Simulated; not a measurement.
B2O3: do energies and stresses tell the same story?

These are results of DFT r2SCAN, scalar-relativistic, plane waves, PAW, not measurements.

Plane waves to 500 eV, a k mesh through Γ of 6×6×6 on the computed 10-atom cell and Gaussian smearing (0.02 eV); no spin polarisation.

Relaxed cell: Cmc2_1, a = 7.809 Å, b = 4.617 Å, c = 4.132 Å, α = 90.00°, β = 90.00°, γ = 90.00°, 10 atoms in the primitive cell. Whether it is the stable form of this composition wasn't checked.

Energies at zero smearing and pressures from the stress tensor, at volumes with shape and atoms relaxed:
| V (Å³/atom) | E − E(first) (meV/atom) | P (GPa) |
| --- | --- | --- |
| 7.001 | 0.00 | 11.22 |
| 7.225 | -11.48 | 5.35 |
| 7.448 | -15.18 | -0.02 |
| 7.672 | -11.73 | -4.91 |
| 7.895 | -1.63 | -9.53 |

Check P = −dE/dV between neighbouring volumes, and get the bulk modulus from the pressures alone.

With 1 eV/Å³ = 160.2 GPa:
```csv
middle V (Å³/atom),−ΔE/ΔV (GPa),mean P (GPa)
7.113,8.235,8.287
7.336,2.650,2.667
7.560,-2.470,-2.463
7.783,-7.244,-7.220
```

The two differ by 0.05 GPa at most. The mean of two end pressures misses the average over a step by about ΔV² P″/12, up to 0.04 GPa here; with that taken off 0.03 GPa remains, from the finite cutoff, the mesh or the relaxation's tolerance. Around V = 7.448 Å³/atom, the two neighbours give B = −V ΔP/ΔV = 7.448 × 10.26 / 0.447 = 171.0 GPa, against B0 = 171.6 GPa from the Birch–Murnaghan fit of the energies.

Cost: 6 runs of about 20 core-minutes in all, on Arm Neoverse V2 (shared hosts).